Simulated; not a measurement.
This MnGa4 structure is the end of a relaxation. The cell was found from a structure generator's guess, not taken from experiment.

These are results of DFT PBE, scalar-relativistic, plane waves, PAW, not measurements. Cutoff 420 eV, Γ-centred mesh, Gaussian smearing, collinear spin.

```yaml
crystal:
  lattice:
    - [6.03400, 0.00000, 0.00000]
    - [0.00000, 6.03400, 0.00000]
    - [0.00000, 0.00000, 2.83878]
  atoms:
    - { symbol: Mn, position: [0.00000, 0.00000, 0.00000] }
    - { symbol: Ga, position: [0.79802, 0.50000, 0.00000] }
    - { symbol: Ga, position: [0.20198, 0.50000, 0.00000] }
    - { symbol: Ga, position: [0.50000, 0.79802, 0.00000] }
    - { symbol: Ga, position: [0.50000, 0.20198, 0.00000] }
```

The zero of energy is the elements' standard structures at the same level; no fitted shifts are applied.

Problem. What space group does it have?

Solution. P4/mmm (No. 123). Conventional cell: a = 6.034 Å, c = 2.839 Å. Mn has 2 Mn at 2.84 Å and 8 Ga at 3.25 Å; Ga has 3 Ga at 2.44–2.54 Å, 2 Ga at 2.84 Å and 2 Mn at 3.25 Å.

Problem. What is its formation energy per atom?

Solution. +0.42 eV/atom. The separate elements lie lower, so it is unstable against them.

Problem. Is it a metal?

Solution. Yes, bands cross the Fermi level on the 6×6×12 mesh.

Problem. Which magnetic moments does it keep?

Solution. 0.88 μB per atom net, the space between the atoms included; by site: Mn 4.2 μB.

The last run used collinear spin, a 6×6×12 mesh (in the run's order of axes) for its 5-atom cell and Gaussian smearing of 0.10 eV. The magnetic state reached may not be the lowest. Symmetry constrained the relaxation, so the result can be a saddle point. Another cell of MnGa4 relaxed alike, in Im-3m (a Materials Project cell), lies 0.58 eV/atom lower, so this cell isn't the stable form at this level.

Wall-clock times with 5 atoms in the input, where recorded: PBE single point, 4.5 s; PBE cell relaxation (4 runs), 32 to 79 s each. They ran on one thread of AMD EPYC 9R45 (Zen 5). Launch command: `dft run input.yaml --threads 1 --pin off --max-ram 2560MiB --backend cpu --events-out ev --progress --plain --runs-dir out`. This isn't a like-for-like benchmark. The hosts were shared, so the times are rough. The program was a development build.
